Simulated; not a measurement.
# Na$_{3}$SbSe$_{4}$, a database entry at a rescaled volume

```xyz
8
Lattice="-3.7796 3.7796 3.7796 3.7796 -3.7796 3.7796 3.7796 3.7796 -3.7796" Properties=species:S:1:pos:R:3 pbc="T T T"
Sb    0.0000    0.0000    0.0000
Se    1.4378    1.4378    1.4378
Se   -2.3419    2.3419    2.3419
Se    2.3419    2.3419   -2.3419
Se    2.3419   -2.3419    2.3419
Na    3.7796    0.0000    0.0000
Na    0.0000    3.7796    0.0000
Na    0.0000    0.0000    3.7796
```

Single point with r2SCAN, no spin polarisation. Cutoff 500 eV, PAW datasets, 5×5×5 Γ-centred k mesh, fermi-dirac filling (width 0.1 eV).

(1) What do density and ELF say about some of the short contacts?

(2) What is the band gap?

(3) Are the atoms at rest?

(4) What is the formation energy?

(5) What is the character of the valence top and the conduction bottom?

Origin: a database entry at a rescaled volume. Caveats: no spin-orbit coupling, which can shift this gap by tenths of an eV; the mesh misses a band edge that the path finds.

Answers

(1) Sb–Se at 2.49 Å: least valence density 0.58 e/Å³ and ELF 0.65 there, a shared, covalent-like contact. Na–Se at 3.10 Å: least valence density 0.07 e/Å³ and ELF 0.02 there, a closed-shell (ionic or weak) contact. These are pseudo-fields; inside the PAW spheres they differ from the all-electron ones.

(2) The gap is 1.50 eV, direct at the points sampled. A semilocal functional usually gives too small a gap.

(3) Nearly at rest: the largest force is 0.036 eV/Å.

(4) -0.88 eV an atom against the elements' usual phases (free molecules for gases, crystals otherwise, with no correction for O₂ or N₂), so it is bound against them; other compounds may still compete. Relaxing would lower it.

(5) Within 0.7 eV of the edges, the states project mainly on Se p (97 %) below the gap and on Se p (66 %) and Sb s (25 %) above it.

The run behind this (8 atoms in its input) took 2.5 min (wall time) on one thread (processor not recorded). The program was a development build.
